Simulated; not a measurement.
# Mo2N: strong compression, part 2 of 2

Aim: compress Mo2N step by step, far beyond the usual range, and follow pressure and electronic structure. The runs shown use LAPW and crystal datasets. Companion runs by PAW are cited. Its runs: the reference run (LAPW); volume scaled by 1 (crystal datasets); volume scaled by 0.85 (LAPW); volume scaled by 0.8 (LAPW); volume scaled by 0.7 (LAPW and crystal datasets).

DFT PBEsol; a cell built from a prototype. «Crystal datasets» are all-electron PAW datasets made for this crystal.

### Step 6. Volume scaled by 0.7, LAPW

The input, input.yaml:

```yaml
crystal:
  lattice:
    - [1.2749871481, 0.7361141732, 4.4713072125]
    - [-1.2749871481, 0.7361141732, 4.4713072125]
    - [0.0, -1.4722283464, 4.4713072125]
  atoms:
    - { symbol: Mo, position: [0.24035674, 0.24035674, 0.24035674] }
    - { symbol: Mo, position: [0.75964326, 0.75964326, 0.75964326] }
    - { symbol: "N", position: [0.0, 0.0, 0.0] }
kpoints:
  mp_grid: { grid: [15, 15, 15] }
  band_path:
    path:
      - [0.0, 0.0, 0.0]
      - [0.5, 0.5, 0.5]
      - [0.8152645013, 0.1847354987, 0.5]
      - [0.5, -0.1847354987, 0.1847354987]
      - [0.5, 0.0, 0.0]
      - [0.0, 0.0, 0.0]
      - [0.3423677493, -0.3423677493, 0.0]
      - [0.6576322507, 0.0, 0.3423677493]
      - [0.5, 0.0, 0.5]
    npoints: 6
scf:
  occupations: { method: fermi_dirac, width: 0.05 }
hamiltonian:
  xc: pbesol
  pseudopotentials: { kind: all_electron, lapw: { basis_error: 0.001 } }
output:
  forces: true
  stress: true
  eigenvalues: true
  populations: true
```

Run with:

```
$ dft run input.yaml --threads 1 --pin off --max-ram 3072MiB --backend cpu --events-out ev --progress --plain --runs-dir out
```

Output:

```text
Mo: projections on atomic orbitals take those of the free atom 1s2 2s2 2p6 3s2 3p6 3d10 4s2 4p6 4d5 5s1, of charge +0.00 (hamiltonian.pseudopotentials.projection_atoms)
N: projections on atomic orbitals take those of the free atom 1s2 2s2 2p3, of charge +0.00 (hamiltonian.pseudopotentials.projection_atoms)
LAPW: plane waves up to 10.408 Å⁻¹, error target 1.0e-3 eV per atom; small_component_spin mean_spin; N in spheres of 0.866 Å, 7 of its electrons in bands, Dirac shells []; Mo in spheres of 1.063 Å, 32 of its electrons in bands, Dirac shells []
Engine: dft
Pseudopotentials: kind: all_electron
Pseudopotential: Mo, LAPW, valence charge 32, Koelling and Harmon's equation, gaussian nucleus
Pseudopotential: N, LAPW, valence charge 7, Koelling and Harmon's equation, gaussian nucleus
Functional definition: PBEsol
  exchange = pbesol_x
  correlation = pbesol_c
Crystal: 3 atoms, lattice volume = 25.179 Å³
Basis set: ecut = 412.7336903640092 eV, 477 PW (Γ), FFT grids on a1−a3, a2−a3, a3, exchange–correlation at level 2
Bands: 43, of which v1, the nominal top of the filled ones, is band 36 counted from 1 (35 counted from 0)
Symmetry: 12 space group operations
Space group: R-3m (ITA 166), of the structure as read, at distance tolerance 2.9e-5 Å
k-points: 344 of 3375
Non-local potential: Mo, projectors of the file, none
Non-local potential: N, projectors of the file, none
Initial density: superposition of atomic densities (chi_scale 0.1, normalization cell, long waves kept (reshape's long-wave potential 0.06 eV rms))
Initial wavefunctions: plane waves of lowest kinetic energy (no species holds an atomic orbital)
Functional: x = pbesol(κ = 0.804, μ = 0.12345679012345678), c = pbesol(β = 0.046)
iter 1 solved again at ethr=7.67e-3 eV; its pass at ethr=1.00e-1 eV (dr2=5.44e0 eV) is discarded
SCF iter   1: F=—  HF=-221721.604727 eV  |F-HF|=—  |Δ(HF+E_count)|=         —  Δρ=1.57e-1  dr2=5.44e0  ethr=7.67e-3  ⟨swp⟩=2.0  Hψ=100160  notcnv=0
preconditioner: auto → Kerker (q_TF=auto, 3.243 Å⁻¹)  [metal: Δε(μ)=0.004 eV  Ē_g=24.494 eV  σ=0.050 eV  W_gap=0.02  n_scr=16 (ndim 8)  ℏωp=39.9 eV  f_vac=0.000  D(μ)=1.87/eV (n_scr^D=22)]
SCF iter   2: F=—  HF=-221719.211801 eV  |F-HF|=—  |Δ(HF+E_count)|=    2.39e0  Δρ=4.21e-2  dr2=5.87e-1  ethr=7.66e-3  ⟨swp⟩=2.4  Hψ=41539  notcnv=0
SCF iter   3: F=—  HF=-221719.138247 eV  |F-HF|=—  |Δ(HF+E_count)|=         —  Δρ=3.72e-2  dr2=3.65e-1  ethr=8.27e-4  ⟨swp⟩=2.0  Hψ=46754  notcnv=0
the basis was enlarged: its passes take 299.9 KiB over the memory plan, 1 of 1 planned eigensolver slots
iter 4 solved again at ethr=3.57e-5 eV; its pass at ethr=5.14e-4 eV (dr2=2.53e-2 eV) is discarded
SCF iter   4: F=—  HF=-221719.067315 eV  |F-HF|=—  |Δ(HF+E_count)|=   7.09e-2  Δρ=8.15e-3  dr2=2.53e-2  ethr=3.57e-5  ⟨swp⟩=2.0  Hψ=76568  notcnv=0
SCF iter   5: F=—  HF=-221719.063145 eV  |F-HF|=—  |Δ(HF+E_count)|=   4.17e-3  Δρ=1.58e-3  dr2=9.35e-4  ethr=3.56e-5  ⟨swp⟩=2.0  Hψ=44757  notcnv=0
SCF iter   6: F=—  HF=-221719.062933 eV  |F-HF|=—  |Δ(HF+E_count)|=   2.11e-4  Δρ=5.07e-4  dr2=4.30e-5  ethr=1.32e-6  ⟨swp⟩=2.2  Hψ=44380  notcnv=0
SCF iter   7: F=—  HF=-221719.062920 eV  |F-HF|=—  |Δ(HF+E_count)|=   1.29e-5  Δρ=1.83e-4  dr2=6.76e-6  ethr=6.05e-8  ⟨swp⟩=2.0  Hψ=44325  notcnv=0
SCF iter   8: F=—  HF=-221719.062915 eV  |F-HF|=—  |Δ(HF+E_count)|=   5.09e-6  Δρ=3.98e-5  dr2=4.80e-7  ethr=9.52e-9  ⟨swp⟩=2.0  Hψ=44356  notcnv=0
SCF iter   9: F=—  HF=-221719.062915 eV  |F-HF|=—  |Δ(HF+E_count)|=   9.55e-8  Δρ=2.31e-5  dr2=1.54e-7  ethr=6.76e-10  ⟨swp⟩=2.0  Hψ=44323  notcnv=0
SCF iter  10: F=-221719.062915 eV  HF=-221719.062915 eV  |F-HF|=2.47e-9  |Δ(HF+E_count)|=   6.21e-8  Δρ=4.79e-6  dr2=3.85e-9  ethr=2.17e-10  ⟨swp⟩=2.2  Hψ=44409  notcnv=0
SCF 1 converged in 10 iterations: F = -221719.062915 eV  dr2 = 3.85e-9
NSCF: frozen V_eff on 49 k-points
SCF converged after 10 iterations
Free energy (F): -221719.062915 eV
Harris-Foulkes:  -221719.062915 eV  (|F-HF|=2.47e-9)
Internal energy: -221719.052588 eV  (E = F + TS)
E sigma→0 (E₀):  -221719.057752 eV
Entropy (-TS):   -0.010327 eV (-3.442 meV/atom)
Fermi energy:    33.539279 eV
--- Per-component energies (eV) ---
  E_band       = -9872.953773
  E_kinetic    = 229796.733454
  E_xc         = -6827.534796
  E_electrostatic = -444688.251247  (all electrons and nuclei)
  E_smearing   = -0.010327  (= −TS)
  E_closure    = 0.000000  (closes the sum)
  E_atoms      = -221691.097710  (free atoms, spherical and without spin; not in F)
  Σ components = -221719.062915   (vs F -221719.062915, Δ=0.00e0)
  Basis errors (estimates in eV, not in F): energy 4.1e-4 per atom: plane waves 3.7e-4 (2.1e-4 summed), levels above the bands 2.5e-99, relativity 1.7e-8, radial functions 4.3e-5, core shells 7.1e-11; eigenvalues (radial functions only) 3.0e-6; not estimated: angular momenta, meshes, grids; target (lapw.basis_error) 1.0e-3; muffin-tin radii N 0.866 Å, Mo 1.063 Å
--- Forces (eV/Å), atoms counted from 1 ---
  atom   1  Mo     0.00000000     0.00000000    -0.00054607
  atom   2  Mo     0.00000000     0.00000000     0.00054607
  atom   3  N     -0.00000000     0.00000000     0.00000000
  max |Σ_I F_I| component: 1.39e-17 eV/Å
--- Stress (GPa, compression-positive) ---
      225.096310       0.000000       0.000000
        0.000000     225.096310      -0.000000
        0.000000      -0.000000     224.936129
  P = ⅓ Tr σ = 225.0429 GPa (2250.429 kbar)
--- Band table (eV; the first three rows and the last of 344) ---
  k-point 0: bands = ["-438.1207", "-438.1207", "-343.0008", "-341.0934", "-341.0934", "-341.0934", "-341.0934", "-341.0830", "-341.0830", "-183.2586", "-183.2586", "-183.2586", "-183.2586", "-183.2349", "-183.2349", "-183.2348", "-183.2348", "-183.2289", "-183.2289", "-28.1169", "-27.4624", "-3.9400", "-0.8477", "-0.7874", "-0.7874", "-0.4578", "-0.4578", "15.1872", "23.6978", "26.6810", "26.6810", "29.1309", "31.1620", "31.1620", "32.0416", "32.3164", "34.4529", "34.4529", "34.8545", "34.8545", "39.0088", "39.0088", "42.1919"]
  k-point 1: bands = ["-438.1207", "-438.1207", "-343.0008", "-341.0934", "-341.0934", "-341.0934", "-341.0934", "-341.0830", "-341.0830", "-183.2586", "-183.2586", "-183.2586", "-183.2586", "-183.2349", "-183.2349", "-183.2348", "-183.2348", "-183.2289", "-183.2289", "-28.0884", "-27.4462", "-3.8877", "-1.0248", "-0.8177", "-0.7518", "-0.6028", "-0.4856", "15.2739", "23.8627", "26.3828", "26.7300", "29.2995", "30.9386", "31.3230", "31.7858", "32.1073", "34.1448", "34.2361", "35.1232", "35.5660", "38.9331", "39.0975", "42.9179"]
  k-point 2: bands = ["-438.1207", "-438.1207", "-343.0008", "-341.0934", "-341.0934", "-341.0934", "-341.0934", "-341.0830", "-341.0830", "-183.2586", "-183.2586", "-183.2586", "-183.2586", "-183.2349", "-183.2349", "-183.2348", "-183.2348", "-183.2289", "-183.2289", "-28.0064", "-27.4010", "-3.7349", "-1.4039", "-1.0062", "-0.9019", "-0.7631", "-0.5639", "15.4916", "24.2551", "25.7454", "26.8415", "29.5651", "30.4574", "30.9014", "31.7547", "31.9746", "33.9385", "34.1601", "35.3933", "36.8065", "39.0220", "39.4200", "44.5794"]
  k-point 343: bands = ["-438.1207", "-438.1207", "-343.0008", "-341.0934", "-341.0934", "-341.0934", "-341.0934", "-341.0830", "-341.0830", "-183.2586", "-183.2586", "-183.2586", "-183.2586", "-183.2349", "-183.2349", "-183.2348", "-183.2348", "-183.2289", "-183.2289", "-27.9693", "-27.5778", "-2.9039", "-2.1015", "-0.8554", "-0.7986", "-0.6038", "-0.5066", "15.9181", "23.9726", "26.8004", "27.1080", "27.3347", "30.4545", "31.2759", "31.7746", "32.5432", "32.6676", "34.1307", "35.8332", "36.4340", "39.4217", "39.5300", "41.0769"]
--- Löwdin populations: 3 sites ---
  site symbol       q [e]
     0     Mo     41.7161
     1     Mo     41.7161
     2      N      7.4369
  spilling = 0.001439 (of n_electrons = 91.000000)
```

Run time: 99 s. Hardware: 1 thread of Intel Xeon 6975P-C (Granite Rapids), shared host; peak memory 1.5 GiB.

This run gives: pressure 225.04 GPa; no gap.

At the corners of the path (eV, zero at the Fermi level):

| point | band 32 | band 33 | band 34 | band 35 | band 36 | band 37 | band 38 |
| --- | --- | --- | --- | --- | --- | --- | --- |
| Γ | -4.41 | -2.38 | -2.38 | -1.50 | -1.22 | 0.91 | 0.91 |
| T | -6.43 | -2.49 | -2.49 | -1.28 | -0.85 | -0.85 | 0.10 |
| H2 | -4.38 | -3.52 | -2.59 | -0.39 | 0.40 | 3.61 | 3.63 |
| H0 | -4.38 | -3.52 | -2.59 | -0.39 | 0.40 | 3.61 | 3.63 |
| L | -6.24 | -4.77 | -1.40 | -0.97 | -0.84 | 4.99 | 5.10 |
| Γ | -4.41 | -2.38 | -2.38 | -1.50 | -1.22 | 0.91 | 0.91 |
| S0 | -4.49 | -3.13 | -2.94 | -0.47 | 0.38 | 3.55 | 3.62 |
| S2 | -4.49 | -3.13 | -2.94 | -0.47 | 0.38 | 3.55 | 3.62 |
| F | -7.57 | -3.22 | -1.03 | 1.29 | 2.54 | 3.66 | 4.82 |

### Step 7. Volume scaled by 0.7, crystal datasets

The input, input.yaml:

```yaml
crystal:
  lattice:
    - [1.2749871481, 0.7361141732, 4.4713072125]
    - [-1.2749871481, 0.7361141732, 4.4713072125]
    - [0.0, -1.4722283464, 4.4713072125]
  atoms:
    - { symbol: Mo, position: [0.24035674, 0.24035674, 0.24035674] }
    - { symbol: Mo, position: [0.75964326, 0.75964326, 0.75964326] }
    - { symbol: "N", position: [0.0, 0.0, 0.0] }
kpoints:
  mp_grid: { grid: [15, 15, 15] }
scf:
  occupations: { method: fermi_dirac, width: 0.05 }
hamiltonian:
  xc: pbesol
  pseudopotentials: { kind: all_electron, datasets: crystal }
output:
  forces: true
  stress: true
  eigenvalues: true
  efg: { contact_densities: true }
```

Run with:

```
$ dft run input.yaml --threads 1 --pin off --max-ram 3072MiB --backend cpu --events-out ev --progress --plain --runs-dir out
```

Output (excerpt; [...] marks lines left out):

```text
[...]
band count auto-derived: 25 (N_el = 33.0; filled up to band 17; 21 by the electrons, moments and atoms)
Mo: output.efg is read without spin–orbit coupling, which moves field gradients at and beside such atoms by some per cent and up to a factor of two; PAW files take it under magnetization.noncollinear and magnetization.spin_orbit
[...]
Pseudopotentials: kind: all_electron
Pseudopotential: Mo, paw, valence charge 14, recommended cutoff 460 eV (normal), Koelling and Harmon's equation, gaussian nucleus
Pseudopotential: N, paw, valence charge 5, recommended cutoff 460 eV (normal), Koelling and Harmon's equation, gaussian nucleus
Functional definition: PBEsol
[...]
Crystal: 3 atoms, lattice volume = 25.179 Å³
Basis set: ecut = 460 eV, 579 PW (Γ), FFT grids on a1−a3, a2−a3, a3, exchange–correlation on 36×36×72 points (8 copies of the dense FFT grid, shifted against one another)
[...]
  atom   2  Mo     0.00000000    -0.00000000     0.00058659
  atom   3  N     -0.00000000     0.00000000     0.00000000
[...]
--- Stress (GPa, compression-positive) ---
      225.097879       0.000000       0.000000
        0.000000     225.097879       0.000000
        0.000000       0.000000     224.936347
  P = ⅓ Tr σ = 225.0440 GPa (2250.440 kbar)
--- PAW observables at the nuclei: V_zz in 10²¹ V/m², potentials from the cell's mean, atoms counted from 1 ---
  atom   1  Mo V_zz =    -4.064594   η = 0.0000   by run symmetry: allowed
            electrostatic potential = -6372.482488 V   contact ρ = 594378.749328 e/Å³
  atom   2  Mo V_zz =    -4.064594   η = 0.0000   by run symmetry: allowed
            electrostatic potential = -6372.482488 V   contact ρ = 594378.749328 e/Å³
  atom   3  N  V_zz =    -0.695168   η = 0.0000   by run symmetry: allowed
            electrostatic potential = -536.349922 V   contact ρ = 1405.330080 e/Å³
--- Band table (eV; the first three rows and the last of 344) ---
[... band rows left out ...]
[...]
```

Run time: 37 s. Hardware: 1 thread of Intel Xeon 6975P-C (Granite Rapids), shared host; peak memory 1.2 GiB.

This run gives: pressure 225.04 GPa; no gap; Vzz Mo1 -4.06 (η = 0.00), N3 -0.70 (η = 0.00) (10²¹ V/m²).

### Step 8. All runs together

Rows by PAW come from runs of the same series that aren't printed here.

| method | volume over the first | volume (Å³/atom) | pressure (GPa) | largest force (eV/Å) | SCF cycles, by the record's count |
| --- | --- | --- | --- | --- | --- |
| LAPW | 1 | 11.990 | -6.52 | 0.007 | 10 |
| LAPW | 0.85 | 10.191 | 63.79 | 0.007 | 10 |
| LAPW | 0.8 | 9.592 | 103.33 | 0.001 | 13 |
| LAPW | 0.7 | 8.393 | 225.04 | 0.001 | 10 |
| PAW | 1 | 11.990 | -6.52 | 0.004 | 6 |
| PAW | 0.85 | 10.191 | 63.77 | 0.009 | 6 |
| PAW | 0.8 | 9.592 | 103.30 | 0.003 | 6 |
| PAW | 0.7 | 8.393 | 224.92 | 0.000 | 7 |
| crystal datasets | 1 | 11.990 | -6.52 | 0.007 | 9 |
| crystal datasets | 0.7 | 8.393 | 225.04 | 0.001 | 9 |

### Step 9. Results

This closing draws on all 2 parts.

| quantity | value |
| --- | --- |
| LAPW pressure at 0.7 of the volume | 225.0 GPa |
| PAW pressure at 0.7 of the volume | 224.9 GPa |
| crystal datasets pressure at 0.7 of the volume | 225.0 GPa |
| fitted bulk modulus at zero pressure (LAPW) | 336 GPa |
| its pressure derivative | 4.08 |

In words: At 0.7 of the starting volume LAPW gives 225 GPa. One third-order Birch-Murnaghan curve follows these points (B₀ = 336 GPa, B′ = 4.08, misfit at most 0.17 GPa). A fit over so wide a range leans to the high pressures, so B₀ can be off by several per cent. Where LAPW's pressure is over 3 GPa, PAW's departs from it by at most 0.1 %, at 0.7 of the volume. The ions are at rest, and the electrons smeared by 0.05 eV.
